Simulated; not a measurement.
# TiCo3 under changes of volume

One of the cells (11.384 Å³/atom); the others are scaled copies at fixed shape and fractional positions:

```
Co Ti
1.0
     3.57100    0.00000    0.00000
     0.00000    3.57100    0.00000
     0.00000    0.00000    3.57100
Co Ti
3 1
Direct
  0.50000 0.50000 0.00000
  0.50000 0.00000 0.50000
  0.00000 0.50000 0.50000
  0.00000 0.00000 0.00000
```

```yaml
Program: an electronic-structure code
Functional: r2SCAN
Potentials_or_basis: all-electron LAPW, scalar-relativistic
Cutoff: 276 eV (chosen from the basis error)
Basis_error_allowed: 0.002 eV/atom
k_mesh: 8 × 8 × 8
Occupations: fermi-dirac, width 0.05 eV
Spin: collinear spin, ferromagnetic start
Starting_moments: "[2.0, 2.0, 2.0, 1.0] μB"
```

| volume (Å³/atom) | energy over the lowest point (meV/atom) | pressure (GPa) | moment (μB per cell) |
| --- | --- | --- | --- |
| 10.701 | 46.47 | 18.5 | 2.87 |
| 10.929 | 24.21 | 12.8 | 2.88 |
| 11.157 | 9.58 | 7.8 | 2.89 |
| 11.384 | 1.77 | 3.3 | 2.89 |
| 11.612 | 0.00 | -0.7 | 2.89 |
| 11.840 | ? | ? | ? |
| 12.067 | 11.26 | -7.2 | 2.89 |

Problem. What does the run at 11.840 Å³/atom give?

Solution. Energy over the lowest point 3.42 meV/atom; pressure -4.2 GPa; moment 2.89 μB per cell.

Worked out: A Birch-Murnaghan fit of order 3 (a polynomial in V^(-2/3)) to the other rows has its minimum at 11.57 Å³/atom with B0 = V·E''(V) = 191 GPa and B' = 5.6. It gives 3.34 meV/atom at 11.840 Å³/atom, against the run's 3.42, and -dE/dV = -4.1 GPa, against -4.2. A straight line through the other rows of the moment, of slope 0.0132 μB per Å³/atom, gives 2.89 μB, against the run's 2.89.

Energies are extrapolated to zero smearing.

Caveats: the starting moments weren't kept.

Time and hardware: 7 timed runs behind this (r2SCAN single point; inputs of 4 atoms) took 51 to 60 s of wall time each (median 54 s), on 4 threads of Intel Xeon Platinum 8375C (Ice Lake). Launch command: `dft run input.yaml --threads 4 --pin off --max-ram 12288MiB --backend cpu --events-out ev --progress --plain --runs-dir out`. The hosts were shared with other jobs. The program was a development build.
